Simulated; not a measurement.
# WN2: the cost of one run

Program: an electronic-structure code. Level of theory: DFT PBEsol+D3(BJ), scalar-relativistic, plane waves, PAW. These are calculated values, not measurements.

17 further runs of the same task are left out: 1 that didn't finish, 16 set aside as unsound or not needed.

### 1 The starting structure

It takes space group R-3m (No. 166, trigonal). The conventional cell has a = 2.983 Å, b = 2.983 Å, c = 13.801 Å, α = 90.00°, β = 90.00°, γ = 120.00°. W (site symmetry -3m) is surrounded by 6 N at 2.01 Å. Around N (site symmetry 3m) lie 3 W at 2.01 Å.

As a file:

```
CELL_PARAMETERS angstrom
1.49135 0.86103 4.60024
-1.49135 0.86103 4.60024
0.00000 -1.72207 4.60024
ATOMIC_POSITIONS crystal
W 0.00000 0.00000 0.00000
N 0.25819 0.25819 0.25819
N 0.74181 0.74181 0.74181
```

It is the result of an earlier relaxation at this level (volume 11.81 Å³/atom; gap on the mesh: none (metal)).

### 2 Plan of the line

The energy is mapped over two homogeneous strains (x along [1 0 0], y along [1 2 0], z along [0 0 1] of the conventional cell).

First coordinate, strain +e along x and -e along y: 7 values from −7.00 %. Second coordinate, strain +e along z and -e/2 along x and y: 7 values from −4.00 %.

Nothing else is relaxed (fractional coordinates fixed). Energies count from the relaxed crystal. Points are written as (first, second).

### 3 The run at (7.00 %, −4.00 %)

Input file input.yaml:

```yaml
crystal:
  lattice:
    - [1.6255761143, 0.8179820796, 4.416228158]
    - [-1.6255761143, 0.8179820796, 4.416228158]
    - [0.0, -1.6359641593, 4.416228158]
  atoms:
    - { symbol: W, position: [0.0, 0.0, 0.0] }
    - { symbol: "N", position: [0.2581856177, 0.2581856177, 0.2581856177] }
    - { symbol: "N", position: [0.7418143823, 0.7418143823, 0.7418143823] }
basis:
  ecutwfc: 520.0
kpoints:
  mp_grid: { grid: [15, 15, 15] }
hamiltonian:
  xc: pbesol
  dispersion: d3bj
scf:
  occupations: { method: gaussian, width: 0.15 }
output:
  forces: true
  stress: true
  eigenvalues: true
```

The run is started by

```bash
> dft run input.yaml --threads 1 --pin off --max-ram 2048MiB --backend cpu --events-out ev --progress --plain --runs-dir out
```

**Question.** How long does this run take on 1 thread of Intel Xeon 6975P-C (Granite Rapids), shared host, and how much memory does it need?

About 16 s, with a peak of 0.84 GiB.
